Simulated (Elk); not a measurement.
**Compton profiles of YZn (Pm-3m)**

```yaml
crystal:
  lattice:
    - [3.56000, 0.00000, 0.00000]
    - [0.00000, 3.56000, 0.00000]
    - [0.00000, 0.00000, 3.56000]
  atoms:
    - { symbol: Y, position: [0.00000, 0.00000, 0.00000] }
    - { symbol: Zn, position: [0.50000, 0.50000, 0.50000] }
```

Computed, not measured; unless marked otherwise by LDA, all-electron APW+lo in Elk 11.2.3 with local patches, scalar-relativistic. k mesh 8×8×8, Fermi-Dirac smearing of 0.027 eV, RKmax 7.5. Cell and positions are as listed in the database, not relaxed. The structure is one entry of a database and needn't be the stable phase.

The momentum density of the 29 electrons in bands (cores left out) is summed up to 8 bohr⁻¹ and integrated over planes: J(p) = ∬ ρ(p) d²p⊥, in electrons a cell per bohr⁻¹, impulse approximation, no correlation correction.

Problem. What are the directional profiles (Cartesian directions)?

Solution. 

| p (bohr⁻¹) | J[100] | J[110] | J[111] |
| --- | --- | --- | --- |
| 0.00 | 9.784 | 9.946 | 9.895 |
| 0.25 | 9.433 | 9.341 | 9.330 |
| 0.50 | 8.069 | 7.998 | 8.252 |
| 0.75 | 6.169 | 6.140 | 6.017 |
| 1.00 | 4.725 | 4.739 | 4.789 |
| 1.25 | 3.859 | 3.830 | 3.864 |
| 1.50 | 3.096 | 3.122 | 3.110 |
| 1.75 | 2.519 | 2.513 | 2.484 |
| 2.00 | 2.096 | 2.107 | 2.092 |
| 2.25 | 1.753 | 1.750 | 1.766 |
| 2.50 | 1.466 | 1.463 | 1.476 |
| 2.75 | 1.224 | 1.231 | 1.227 |
| 3.00 | 1.036 | 1.036 | 1.038 |
| 3.25 | 0.874 | 0.872 | 0.871 |
| 3.50 | 0.729 | 0.728 | 0.724 |
| 3.75 | 0.602 | 0.605 | 0.605 |
| 4.00 | 0.499 | 0.499 | 0.503 |

Problem. How many electrons have |p| along the first direction under 4 bohr⁻¹?

Solution. Twice the area under J[100] is 26.40 (the cutoff trims the planes, and the coarse grid in p adds an error of a per cent or so) of 29; the rest lies at higher momentum, in the tails that orthogonality to the cores and any tightly bound shells give, or beyond the cutoff.

Keep in mind: this read-out of Elk was held against a second program or published values on a few crystals only; momentum cutoff trims the tails of tight shells; anisotropy of a metal carries mesh noise.

The Elk run behind this (2 atoms in its input, one SCF iteration) took 57 s of wall time on one thread of Arm Neoverse V2. Launch command: `OMP_NUM_THREADS=1 elk`. The host was shared with other jobs.
